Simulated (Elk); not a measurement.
## Density of states of Sn

Space group Immm (No. 71). a = 3.453 Å, b = 3.551 Å, c = 4.677 Å, α = 90.00°, β = 90.00°, γ = 90.00°
```tsv
atom	site	symmetry	x	y	z
Sn	2a	mmm	0.0000	0.0000	0.0000
```

The runs use the primitive cell with vectors (-1.727, 1.776, 2.338), (1.727, -1.776, 2.338), (1.727, 1.776, -2.338) Å, to which the k mesh refers.

Structure from Materials Project entry mp-623511 (possibly hypothetical), not relaxed further.

No spin–orbit coupling, which matters for the heavy atoms here.

Method: Elk 11.2.3 with local patches, DFT, TB-mBJ exchange potential with LDA correlation, all-electron APW+lo, Dirac cores, scalar-relativistic bands.

The runs use a Γ-centred 13×13×13 k mesh, Fermi–Dirac smearing of 0.0272 eV, R·Kmax = 8 on the mean sphere radius, lmax = 10, no spin polarisation; no run of a second program bears this one out, and levels, gaps and moments can depend on Elk's basis and start.

States per eV and cell, averaged over 0.4 eV, from -5.9 to 3.9 eV, with energies (bin centres) from the Fermi level; empty bins are left out. The partial columns, the largest 4 alone, are parts inside the muffin-tin spheres by angular momentum, or the part between the spheres (interstitial), summed over atoms of an element.

| E (eV) | total | interstitial | Sn p | Sn s | Sn d |
| --- | --- | --- | --- | --- | --- |
| -5.8 | 0.49 | 0.17 | 0.02 | 0.29 | 0.00 |
| -5.4 | 0.46 | 0.15 | 0.02 | 0.29 | 0.00 |
| -5.0 | 0.26 | 0.08 | 0.01 | 0.17 | 0.00 |
| -4.7 | 0.08 | 0.02 | 0.00 | 0.05 | 0.00 |
| -4.3 | 0.04 | 0.02 | 0.01 | 0.00 | 0.00 |
| -3.9 | 0.13 | 0.08 | 0.05 | 0.00 | 0.00 |
| -3.5 | 0.24 | 0.14 | 0.08 | 0.01 | 0.00 |
| -3.1 | 0.39 | 0.23 | 0.14 | 0.02 | 0.00 |
| -2.7 | 0.65 | 0.37 | 0.23 | 0.04 | 0.01 |
| -2.3 | 0.79 | 0.43 | 0.28 | 0.06 | 0.01 |
| -2.0 | 0.57 | 0.30 | 0.20 | 0.06 | 0.01 |
| -1.6 | 0.42 | 0.22 | 0.14 | 0.06 | 0.01 |
| -1.2 | 0.51 | 0.27 | 0.18 | 0.06 | 0.01 |
| -0.8 | 0.57 | 0.30 | 0.20 | 0.05 | 0.01 |
| -0.4 | 0.55 | 0.29 | 0.20 | 0.05 | 0.02 |
| 0.0 | 0.55 | 0.29 | 0.20 | 0.05 | 0.02 |
| 0.4 | 0.57 | 0.30 | 0.21 | 0.04 | 0.02 |
| 0.7 | 0.61 | 0.32 | 0.23 | 0.04 | 0.02 |
| 1.1 | 0.65 | 0.34 | 0.25 | 0.04 | 0.02 |
| 1.5 | 0.72 | 0.36 | 0.29 | 0.03 | 0.03 |
| 1.9 | 0.76 | 0.38 | 0.31 | 0.03 | 0.03 |
| 2.3 | 0.80 | 0.39 | 0.34 | 0.03 | 0.03 |
| 2.7 | 0.77 | 0.38 | 0.34 | 0.02 | 0.03 |
| 3.1 | 0.74 | 0.35 | 0.33 | 0.02 | 0.03 |
| 3.4 | 0.70 | 0.33 | 0.33 | 0.02 | 0.03 |
| 3.8 | 0.66 | 0.30 | 0.31 | 0.02 | 0.02 |

Which of the resolved shells contributes most within 0.3 eV of the Fermi level?

Sn p, with 37 % of all states there; Sn s follows with 8 %.

Timing: the Elk run behind this took 13 min on one thread of Arm Neoverse N1. The command was `OMP_NUM_THREADS=1 elk`. The host was shared with other jobs, which can slow a run.
